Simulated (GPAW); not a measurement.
# Ti2Co (Fd-3m) in GPAW: settings compared, part 2 of 2

GPAW 26.7.0.

### Step 3. Relaxation of cell and atoms, PBEsol+D3, collinear spin, ferromagnetic start

Contents of run.py:

```python
from ase import Atoms
from ase.calculators.mixing import SumCalculator
from ase.filters import FrechetCellFilter
from ase.io import write
from ase.optimize import BFGS
from dftd3.ase import DFTD3
from gpaw import GPAW, PW, setup_paths

setup_paths.insert(0, '.')

atoms = Atoms(['Co', 'Co', 'Ti', 'Ti', 'Ti', 'Ti'],
              cell=[[0.0, 3.365, 3.365],
                    [3.365, 0.0, 3.365],
                    [3.365, 3.365, 0.0]],
              scaled_positions=[[0.75, 0.75, 0.75],
                                [0.5, 0.5, 0.5],
                                [0.125, 0.625, 0.125],
                                [0.125, 0.125, 0.625],
                                [0.625, 0.125, 0.125],
                                [0.125, 0.125, 0.125]],
              pbc=True)
atoms.set_initial_magnetic_moments([2.0, 2.0, 1.0, 1.0, 1.0, 1.0])

calc = GPAW(mode=PW(600),
            xc='PBEsol',
            kpts={'size': (5, 5, 5), 'gamma': True},
            occupations={'name': 'fermi-dirac', 'width': 0.05},
            nbands=61,
            convergence={'density': 1e-05, 'forces': 0.0001},
            maxiter=150,
            txt='gpaw.txt')
atoms.calc = SumCalculator([calc, DFTD3(method='pbesol', damping='d3zero')])
opt = BFGS(FrechetCellFilter(atoms), trajectory='relax.traj', logfile='-')
done = opt.run(fmax=0.02, steps=60)
calc.write('gs.gpw')
write('result.traj', atoms)
print('Converged:', done)
print('Cell:', atoms.cell.cellpar().round(4))
print('Volume:', round(atoms.get_volume(), 4))
print(atoms.get_scaled_positions().round(5))
```

Potentials or basis: PAW data sets generated in the run's folder for this functional, pw.

The run is started by

```bash
> gpaw-setup -f PBEsol Co Ti
> OMP_NUM_THREADS=1 python run.py
```

gpaw.txt:

```text
__  _  _
 | _ |_)|_||  |
 |__||  | ||/\| - 26.7.0

Input parameters:
  mode=PW(ecut=600.0),
  convergence={'density': 1e-05, 'forces': 0.0001},
  kpts=MonkhorstPack(size=(5, 5, 5), gamma=True),
  maxiter=150,
  nbands=61,
  occupations=Occupations(name='fermi-dirac', width=0.05),
  xc=XC(name='PBEsol')

Diagonalizing LCAO Hamiltonian
Converting LCAO to pw mode

                    Co

               Co
        Ti
           Ti
            Ti
       Ti

Atoms  # Å, Bohr magnetons
|   | symbol |        x |        y |        z |    initial magnetic moments |
|---|--------|----------|----------|----------|-----------------------------|
| 0 |     Co | 5.047500 | 5.047500 | 5.047500 | ( 0.0000,  0.0000,  2.0000) |
| 1 |     Co | 3.365000 | 3.365000 | 3.365000 | ( 0.0000,  0.0000,  2.0000) |
| 2 |     Ti | 2.523750 | 0.841250 | 2.523750 | ( 0.0000,  0.0000,  1.0000) |
| 3 |     Ti | 2.523750 | 2.523750 | 0.841250 | ( 0.0000,  0.0000,  1.0000) |
| 4 |     Ti | 0.841250 | 2.523750 | 2.523750 | ( 0.0000,  0.0000,  1.0000) |
| 5 |     Ti | 0.841250 | 0.841250 | 0.841250 | ( 0.0000,  0.0000,  1.0000) |

Unit cell  # Å
| periodic |        x |        y |        z |  lengths |    angles |
|----------|----------|----------|----------|----------|-----------|
|      yes | 0.000000 | 3.365000 | 3.365000 | 4.758829 | 60.000000 |
|      yes | 3.365000 | 0.000000 | 3.365000 | 4.758829 | 60.000000 |
|      yes | 3.365000 | 3.365000 | 0.000000 | 4.758829 | 60.000000 |

Number of symmetries: 24
Symmetry operations  # r_c * U_cc + t_c -> r_c
|    | kind |            matrix            |
|----|------|------------------------------|
|  0 |  E   |  1, 0, 0,  0, 1, 0,  0, 0, 1 |
|  1 |  σ   |  1, 0, 0,  0, 0, 1,  0, 1, 0 |
|  2 |  σ   |  1, 0,-1,  0, 1,-1,  0, 0,-1 |
|  3 |  C3  |  1, 0,-1,  0, 0,-1,  0, 1,-1 |
|  4 |  C3  |  1,-1, 0,  0,-1, 1,  0,-1, 0 |
|  5 |  σ   |  1,-1, 0,  0,-1, 0,  0,-1, 1 |
|  6 |  σ   |  0, 1, 0,  1, 0, 0,  0, 0, 1 |
|  7 |  C3  |  0, 1, 0,  0, 0, 1,  1, 0, 0 |
|  8 |  C2  |  0, 1,-1,  1, 0,-1,  0, 0,-1 |
|  9 |  S4  |  0, 1,-1,  0, 0,-1,  1, 0,-1 |
| 10 |  C3  |  0, 0, 1,  1, 0, 0,  0, 1, 0 |
| 11 |  σ   |  0, 0, 1,  0, 1, 0,  1, 0, 0 |
| 12 |  S4  |  0, 0,-1,  1, 0,-1,  0, 1,-1 |
| 13 |  C3  |  0, 0,-1,  0, 1,-1,  1, 0,-1 |
| 14 |  S4  |  0,-1, 1,  1,-1, 0,  0,-1, 0 |
| 15 |  C2  |  0,-1, 1,  0,-1, 0,  1,-1, 0 |
| 16 |  C3  |  0,-1, 0,  1,-1, 0,  0,-1, 1 |
| 17 |  S4  |  0,-1, 0,  0,-1, 1,  1,-1, 0 |
| 18 |  S4  | -1, 1, 0, -1, 0, 1, -1, 0, 0 |
| 19 |  C3  | -1, 1, 0, -1, 0, 0, -1, 0, 1 |
| 20 |  C3  | -1, 0, 1, -1, 1, 0, -1, 0, 0 |
| 21 |  S4  | -1, 0, 1, -1, 0, 0, -1, 1, 0 |
| 22 |  σ   | -1, 0, 0, -1, 1, 0, -1, 0, 1 |
| 23 |  C2  | -1, 0, 0, -1, 0, 1, -1, 1, 0 |

BZ-sampling:
  Number of BZ points: 125
  Number of IBZ points: 10

  Monkhorst-Pack size: [5, 5, 5]
  Monkhorst-Pack shift: [0, 0, 0]

K-points  # in reciprocal-cell coordinates
|   |                                coordinates |     weight |
|---|--------------------------------------------|------------|
| 0 | (  0.00000000,   0.00000000,   0.00000000) | 0.00800000 |
| 1 | (  0.20000000,   0.20000000,   0.00000000) | 0.04800000 |
| 2 | (  0.20000000,   0.20000000,   0.20000000) | 0.06400000 |
| 3 | (  0.40000000,   0.20000000,  -0.20000000) | 0.19200000 |
| 4 | (  0.40000000,   0.20000000,   0.20000000) | 0.09600000 |
| 5 | (  0.40000000,   0.40000000,  -0.40000000) | 0.19200000 |
| 6 | (  0.40000000,   0.40000000,  -0.20000000) | 0.09600000 |
| 7 | (  0.40000000,   0.40000000,   0.00000000) | 0.04800000 |
| 8 | (  0.40000000,   0.40000000,   0.20000000) | 0.19200000 |
| 9 | (  0.40000000,   0.40000000,   0.40000000) | 0.06400000 |

Plane wave coefficients: 2637
Cutoff: 600.0 eV

Spin-components: 2 (collinear spins)
Bands:           61
Projectors:      36
Spin-degeneracy: 1
Datatype:        complex128

Parallelization:
  kpt:    1
  domain: 1
  band:   1

Density:
  Valence electrons: 66.0
  Components: 2
  Grid points: [27 27 27]
  Charge: 0.0  # |e|

Potential:
  Grid points: [27 27 27]

species:
  Co:
    name:    Cobalt
    Z:       27.0
    valence: 9
    core:    18
    charge:  0.0  # [|e|]
    compensation charges:
      type: gauss
      rc: 0.32  # [Å]
      lmax: 2
    cutoffs:
      filter: 1.87  # [Å]
      core: 2.55  # [Å]
    projectors
    | kind |    occ | energy [eV] | rcut [Å] |
    |------|--------|-------------|----------|
    |   4s |  2.000 |      -5.488 |    1.005 |
    |   4p |  0.000 |      -1.248 |    1.058 |
    |   3d |  7.000 |      -8.230 |    1.005 |
    |    s |        |      21.723 |    1.005 |
    |    p |        |      25.963 |    1.058 |
    |    d |        |      18.981 |    1.005 |

    Using partial waves for Co as LCAO basis

  Ti:
    name:    Titanium
    Z:       22.0
    valence: 12
    core:    10
    charge:  0.0  # [|e|]
    compensation charges:
      type: gauss
      rc: 0.38  # [Å]
      lmax: 2
    cutoffs:
      filter: 2.23  # [Å]
      core: 1.02  # [Å]
    projectors
    | kind |    occ | energy [eV] | rcut [Å] |
    |------|--------|-------------|----------|
    |   3s |  2.000 |     -62.441 |    1.270 |
    |   4s |  2.000 |      -4.477 |    1.270 |
    |   3p |  6.000 |     -38.776 |    1.058 |
[... 932 lines left out ...]
Converged in 19 steps
Energy contributions relative to reference atoms: (reference = -168528.711575)

Energy contributions:
  Kinetic:          43.936520
  Coulomb:         -29.410440
  Zero:             -0.319601
  External:          0.000000
  Xc:              -58.087834
  Entropy:          -0.082642
  Spinorbit:         0.000000
  ----------------------------
  Free energy:     -43.963998
  Extrapolated:    -43.922677

dipole moment: (-25.249884, -25.249884, -25.249884)  # |e|*Ang

Total magnetic moment: (0.000000, 0.000000, 1.717031)

Local magnetic moments
|        x |        y |        z |
|----------|----------|----------|
| 0.000000 | 0.000000 | 0.754975 |  # Co   0
| 0.000000 | 0.000000 | 0.754983 |  # Co   1
| 0.000000 | 0.000000 | 0.062867 |  # Ti   2
| 0.000000 | 0.000000 | 0.062867 |  # Ti   3
| 0.000000 | 0.000000 | 0.062867 |  # Ti   4
| 0.000000 | 0.000000 | 0.062867 |  # Ti   5

Fermi level: 9.634
Eigenvalues  # (at kpt = [0.000, 0.000, 0.000])
| band index |      eig [eV] | occ [0-1] |      eig [eV] | occ [0-1] |
|------------|---------------|-----------|---------------|-----------|
|          0 |       -46.461 |     1.000 |       -46.395 |     1.000 |
|        ... |               |           |               |           |
|         26 |         8.212 |     1.000 |         8.809 |     1.000 |
|         27 |         8.212 |     1.000 |         8.809 |     1.000 |
|         28 |         8.212 |     1.000 |         8.880 |     1.000 |
|         29 |         8.403 |     1.000 |         8.880 |     1.000 |
|         30 |         8.403 |     1.000 |         8.880 |     1.000 |
|         31 |         9.399 |     0.991 |         9.863 |     0.010 |
|         32 |         9.399 |     0.991 |         9.863 |     0.010 |
|         33 |         9.399 |     0.991 |         9.890 |     0.006 |
|         34 |         9.491 |     0.946 |         9.890 |     0.006 |
|         35 |         9.491 |     0.946 |         9.890 |     0.006 |
|         36 |        13.376 |     0.000 |        13.366 |     0.000 |
|         37 |        13.376 |     0.000 |        13.366 |     0.000 |
|         38 |        13.376 |     0.000 |        13.366 |     0.000 |
|         39 |        13.508 |     0.000 |        13.607 |     0.000 |
|         40 |        13.632 |     0.000 |        13.693 |     0.000 |
|        ... |               |           |               |           |
|         60 |        24.094 |     0.000 |        24.140 |     0.000 |

No gap
No difference between direct/indirect transitions

Stress tensor  # eV/Ang^3
|         x |         y |         z |
|-----------|-----------|-----------|
| -0.037099 | -0.000000 |  0.000000 |
| -0.000000 | -0.037099 |  0.000000 |
|  0.000000 |  0.000000 | -0.037099 |

Forces  # eV/Ang
|        x |        y |        z |
|----------|----------|----------|
|  0.00000 |  0.00000 | -0.00000 |  # Co   0
| -0.00000 | -0.00000 | -0.00000 |  # Co   1
| -0.00001 |  0.00001 | -0.00001 |  # Ti   2
| -0.00001 | -0.00001 |  0.00001 |  # Ti   3
|  0.00001 | -0.00001 | -0.00001 |  # Ti   4
|  0.00001 |  0.00001 |  0.00001 |  # Ti   5

# Writing to gs.gpw (mode='')
```

It took 10 min on 1 thread of Intel Xeon Platinum 8259CL at 2.50GHz (Skylake/Cascade Lake), shared host; peak memory 0.38 GiB.

What came out:

```
Free energy                            : -46.3475 eV
Relaxed volume                         : 13.52 Å³/atom
Relaxed cell                           : a = 4.859 Å, b = 4.859 Å, c = 4.859 Å, α = 60.00°, β = 60.00°, γ = 60.00°
Space group after relaxing (to 0.05 Å) : Fd-3m (No. 227)
Energy gained by relaxing              : 29.3 meV/atom
Ionic steps                            : 4
Pressure after relaxing                : 0.0 GPa
Band gap on the k mesh                 : none (metal or under the smearing width)
Net moment                             : 1.72 μB per cell
Site moments                           : Co +0.76; Ti +0.06 μB
Dispersion energy per atom             : -0.397 eV
```

Step by step:
```
step  energy change (eV)  largest force (eV/Å)  pressure (GPa)  volume (Å³)
   1              0.0000                0.0000            9.86        76.21
   2             -0.0282                0.0000            8.87        76.63
   3             -0.1736                0.0001            0.52        80.81
   4             -0.1759                0.0000            0.03        81.09
```

Final structure:
```cif
data_structure
_symmetry_space_group_name_H-M 'P 1'
_symmetry_Int_Tables_number 1
_cell_length_a 4.8585
_cell_length_b 4.8585
_cell_length_c 4.8585
_cell_angle_alpha 60.000
_cell_angle_beta 60.000
_cell_angle_gamma 60.000
_cell_volume 81.09
loop_
_atom_site_label
_atom_site_type_symbol
_atom_site_fract_x
_atom_site_fract_y
_atom_site_fract_z
_atom_site_occupancy
Co1 Co 0.75000 0.75000 0.75000 1
Co2 Co 0.50000 0.50000 0.50000 1
Ti1 Ti 0.12500 0.62500 0.12500 1
Ti2 Ti 0.12500 0.12500 0.62500 1
Ti3 Ti 0.62500 0.12500 0.12500 1
Ti4 Ti 0.12500 0.12500 0.12500 1
```

Caveat: each step starts from the last one's moments, so a moment once lost doesn't come back; the real-space grid changes only in steps as the cell moves; pairwise dispersion overbinds metals, which lowers pressure and volume. Zero-point motion and thermal expansion aren't in these numbers.

### Step 4. Relaxation of cell and atoms, PBEsol+D3(BJ), collinear spin, ferromagnetic start

run.py, as its differences from that of step 3:

```diff
@@ -31,3 +31,3 @@
             txt='gpaw.txt')
-atoms.calc = SumCalculator([calc, DFTD3(method='pbesol', damping='d3zero')])
+atoms.calc = SumCalculator([calc, DFTD3(method='pbesol', damping='d3bj')])
 opt = BFGS(FrechetCellFilter(atoms), trajectory='relax.traj', logfile='-')
```

The run is started by

```bash
> gpaw-setup -f PBEsol Co Ti
> OMP_NUM_THREADS=1 python run.py
```

Wall time 11 min (1 thread of Intel Xeon Platinum 8259CL at 2.50GHz (Skylake/Cascade Lake), shared host); peak memory 0.38 GiB.

It converged, with:

```yaml
Free_energy: -47.5059 eV
Relaxed_volume: 13.41 Å³/atom
Relaxed_cell: a = 4.845 Å, b = 4.845 Å, c = 4.845 Å, α = 60.00°, β = 60.00°, γ = 60.00°
Space_group_after_relaxing_to_0.05_Å: Fd-3m (No. 227)
Energy_gained_by_relaxing: 22.3 meV/atom
Ionic_steps: 4
Pressure_after_relaxing: 0.0 GPa
Band_gap_on_the_k_mesh: none (metal or under the smearing width)
Net_moment: 1.68 μB per cell
Site_moments: Co +0.73; Ti +0.06 μB
Dispersion_energy_per_atom: -0.596 eV
```

The path:
| step | energy change (eV) | largest force (eV/Å) | pressure (GPa) | volume (Å³) |
| --- | --- | --- | --- | --- |
| 1 | 0.0000 | 0.0000 | 8.36 | 76.21 |
| 2 | -0.0206 | 0.0000 | 7.55 | 76.57 |
| 3 | -0.1316 | 0.0000 | 0.38 | 80.22 |
| 4 | -0.1336 | 0.0000 | 0.02 | 80.43 |

Final structure:
```yaml
crystal:
  lattice:
    - [0.00000, 3.42609, 3.42609]
    - [3.42609, 0.00000, 3.42609]
    - [3.42609, 3.42609, 0.00000]
  atoms:
    - { symbol: Co, position: [0.75000, 0.75000, 0.75000] }
    - { symbol: Co, position: [0.50000, 0.50000, 0.50000] }
    - { symbol: Ti, position: [0.12500, 0.62500, 0.12500] }
    - { symbol: Ti, position: [0.12500, 0.12500, 0.62500] }
    - { symbol: Ti, position: [0.62500, 0.12500, 0.12500] }
    - { symbol: Ti, position: [0.12500, 0.12500, 0.12500] }
```

Levels at points of the mesh, in eV from the Fermi level:
Spin up:
```
           k point  band 30  band 31  band 32  band 33  band 34  band 35  band 36  band 37  band 38  band 39
(0.00, 0.00, 0.00)    -1.23    -1.23    -0.22    -0.22    -0.22    -0.14    -0.14     3.77     3.77     3.77
```
Spin down:
```
           k point  band 28  band 29  band 30  band 31  band 32  band 33  band 34  band 35  band 36  band 37
(0.00, 0.00, 0.00)    -0.84    -0.76    -0.76    -0.76     0.23     0.23     0.26     0.26     0.26     3.77
```

Caveat: each step starts from the last one's moments, so a moment once lost doesn't come back; the real-space grid changes only in steps as the cell moves; pairwise dispersion overbinds metals, which lowers pressure and volume. Zero-point motion and thermal expansion aren't in these numbers.

### Step 5. Overview

| level | gap on the mesh (eV) | pressure (GPa) | moment (μB) | relaxed volume (Å³/atom) |
| --- | --- | --- | --- | --- |
| PBEsol | none | 0.1 | 1.86 | 14.11 |
| PBEsol+D3 | none | 0.0 | 1.72 | 13.52 |
| PBEsol+D3(BJ) | none | 0.0 | 1.68 | 13.41 |

Alike in all rows: task relaxation of cell and atoms; potentials or basis PAW data sets generated in the run's folder for this functional, pw; spin collinear, ferromagnetic start; cell relaxed; k mesh 5 × 5 × 5; cutoff (eV) 600; smearing fermi-dirac 0.05 eV.

Caveats: each step starts from the last one's moments, so a moment once lost doesn't come back; the real-space grid changes only in steps as the cell moves; pairwise dispersion overbinds metals, which lowers pressure and volume (some runs).

Absolute energies hang on the potentials; compare differences alone.
